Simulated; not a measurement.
Debugging a check of PAW against all-electron LAPW of TiTeSe, space group P3m1 (the Python package of the program (0.2.0)).

`run_paw_lapw.py`
```python
"""Checking the PAW result for TiTeSe with LAPW."""

from dataclasses import dataclass

import dft as az
import numpy as np
from tabulate import tabulate


@dataclass(frozen=True)
class Options:
    kmesh: tuple[int, ...] = (6, 6, 4)
    occupations: str = "fixed"


opts = Options()


def count_gap(report):
    # lowest empty less highest filled band, counting bands; zero where they overlap
    return max(report.get("gap_by_band_count_ev") or 0.0, 0.0)


def main() -> None:
    titese = (
        az.Lattice.of((3.685128, 0.0, 0.0), (-1.842564, 3.191414, 0.0), (0.0, 0.0, 6.634751))
        .atom("Ti", (0.0, 0.0, 0.978715))
        .atom("Te", (2 / 3, 1 / 3, 0.251668))
        .atom("Se", (1 / 3, 2 / 3, 0.769618))
    )

    calculation = (
        titese.calculation()
        .kpoints(*opts.kmesh)
        .functional(az.Functional.PBESOL)
        .occupations(opts.occupations)
        .stress()
        .forces()
        .band_table()
    )
    variants = {
        "PAW": calculation.pseudopotentials("paw"),
        "LAPW": calculation.pseudopotentials("all_electron", lapw=True),
    }
    # totals differ by the cores that each treatment holds, so compare what does not depend on them
    rows = []
    for label, variant in variants.items():
        rep = variant.run(threads=1, pin="off").report
        levels = np.array(rep["eigenvalues_ev"][0]) - rep["fermi_energy_ev"]
        print(label, "levels at the first k-point near E_F:", np.round(levels[np.abs(levels) < 5], 3))
        rows.append((label, rep["n_electrons"], np.trace(rep["stress_gpa"]) / 3, float(np.abs(rep["forces_ev_ang"]).max()), count_gap(rep)))
    print(tabulate(rows, headers=["treatment", "electrons in bands", "P GPa", "max force component eV/A", "gap by band count eV"], floatfmt=".4f", tablefmt="pipe"))


if __name__ == "__main__":
    main()
```

```console
$ python run_paw_lapw.py
DeckWarning: basis.ecutwfc = 420 eV, auto-derived from the records' recommended cutoffs: set by Ti (normal level)
RunWarning: iter 1: σ=0 fill of 22 bands saw a band overlap (occupied 9.2946 eV > unoccupied 8.8755 eV) — on an unconverged iterate often a transient of an unconverged empty band; one that stands at the close is told there (band_overlap_at_count); if the run fails to converge, the spectrum is likely genuinely metallic at σ=0 — use a smearing of finite width or the tetrahedron method (which not every kind of run takes: see the entry of scf.occupations.method in the input reference), with at [...]
RunWarning: the bands overlap at the fill by count (22 filled at each k-point of a channel): the highest filled level, 9.246356 eV at k-index 0, stands 0.4269 eV over the lowest empty one, 8.819497 eV at k-index 13, so that a fill of the lowest levels lies lower and no gap is reported. A metal, or a carrier in a host's bands, wants a smearing of finite width or the tetrahedron method (`scf.occupations.method`). A defect's level that its images broaden is meant whole, and this fill is then the [...]
PAW levels at the first k-point near E_F: [-2.707 -2.707 -0.85  -0.     0.     0.475  0.545  0.545  2.988  2.988]
LAPW levels at the first k-point near E_F: [-2.707 -2.707 -0.851 -0.     0.     0.475  0.546  0.546  2.988  2.988
  4.133]
| treatment   |   electrons in bands |   P GPa |   max force component eV/A |   gap by band count eV |
|:------------|---------------------:|--------:|---------------------------:|-----------------------:|
| PAW         |              44.0000 | -2.4988 |                     0.2407 |                 0.0000 |
| LAPW        |              66.0000 | -2.4990 |                     0.2412 |                 0.0000 |
```
(Warnings from the package without file and line, shortened, repeats left out.)

The script ran to its end, but the result can't be trusted. Why?

The fault: fixed occupations, though the bands overlap at this level of theory. The correction:

```diff
--- before
+++ after
@@ -12,3 +12,4 @@
     kmesh: tuple[int, ...] = (6, 6, 4)
-    occupations: str = "fixed"
+    occupations: str = "fermi_dirac"
+    sigma: float = 0.05
 
@@ -35,3 +36,3 @@
         .functional(az.Functional.PBESOL)
-        .occupations(opts.occupations)
+        .occupations(opts.occupations, width=opts.sigma)
         .stress()
```

The mended script runs so:

Output of `python run_paw_lapw.py`:
```text
DeckWarning: basis.ecutwfc = 420 eV, auto-derived from the records' recommended cutoffs: set by Ti (normal level)
PAW levels at the first k-point near E_F: [-4.996 -2.351 -2.351 -0.489  0.34   0.34   0.829  0.904  0.904  3.337
  3.337]
LAPW levels at the first k-point near E_F: [-4.996 -2.351 -2.351 -0.49   0.341  0.341  0.829  0.905  0.905  3.338
  3.338  4.505]
| treatment   |   electrons in bands |   P GPa |   max force component eV/A |   gap by band count eV |
|:------------|---------------------:|--------:|---------------------------:|-----------------------:|
| PAW         |              44.0000 | -2.6492 |                     0.0992 |                 0.0000 |
| LAPW        |              66.0000 | -2.6503 |                     0.0997 |                 0.0000 |
```
(Warnings from the package without file and line.)

Notes:
- The computed bands are complete only to about 2.6 eV above the Fermi level.
- The mesh is modest for a metal, so energies can be off by several to tens of meV an atom and pressures by half a GPa or more; differences at equal mesh fare better.
- A gap by band count of zero or less means overlapping bands, a metal.
- This cell is a computed structure, which may not be the phase found in nature.
- Gaps and levels are Kohn-Sham values on a finite set of k-points, without spin-orbit coupling.
- Pressure is positive in compression; the treatments may keep other shells as core, so totals and counts of electrons can differ.
- Hardware and time: 41 s on 1 thread of Intel(R) Xeon(R) Processor @ 2.30GHz, with other jobs on the host, peak memory 0.71 GiB.
